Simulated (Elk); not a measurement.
Na: levels along high-symmetry lines

```yaml
crystal:
  lattice:
    - [-1.88829, 1.88829, 2.63728]
    - [1.88829, -1.88829, 2.63728]
    - [1.88829, 1.88829, -2.63728]
  atoms:
    - { symbol: Na, position: [0.00000, 0.00000, 0.00000] }
```

Conventional cell: a = 3.777 Å, b = 3.777 Å, c = 5.275 Å, α = 90.00°, β = 90.00°, γ = 90.00°. Na (atom 1) is surrounded by 12 Na at 3.75 to 3.78 Å.

Structure from Materials Project entry mp-974558 (possibly hypothetical), not relaxed further.

Computed with DFT, PBE, all-electron APW+lo, Dirac cores, scalar-relativistic bands in Elk 11.2.3 with local patches.

Settings: a Γ-centred 11×11×11 k mesh, Fermi–Dirac smearing of 0.0544 eV, R·Kmax = 8 on the mean sphere radius, lmax = 10, no spin polarisation; Elk's stock basis has no local orbital for empty d or f shells, so empty levels can lie too high; no run of a second program bears this one out, and levels, gaps and moments can depend on Elk's basis and start.

Points in fractions of the reciprocal vectors of this cell: Γ (0, 0, 0), X (0, 0, 0.5), P (0.25, 0.25, 0.25), N (0, 0.5, 0), M (0.5, 0.5, -0.5), S (0.378, 0.622, -0.378), S0 (-0.378, 0.378, 0.378). The path joins them by straight lines in the order Γ–X–P–N–Γ–M–S–S0–Γ; legs that retrace an earlier one aren't tabulated. Energies are in eV from the Fermi level.

(1) List the levels at S between -8 and 6 eV.

(2) List the levels at X between -8 and 6 eV.

(3) List the levels at Γ between -8 and 6 eV.

(4) What is the band gap?

Answers

(1) 2.38, 2.43, 3.31.

(2) 1.69, 2.23.

(3) -3.27.

(4) none: with an odd electron count and no spin polarisation the bands can't all be full, a metal in this set-up (spin order or a larger cell could open a gap).

The Elk run behind this took 58 s of wall time on one thread (processor not recorded). Command: `OMP_NUM_THREADS=1 elk`.
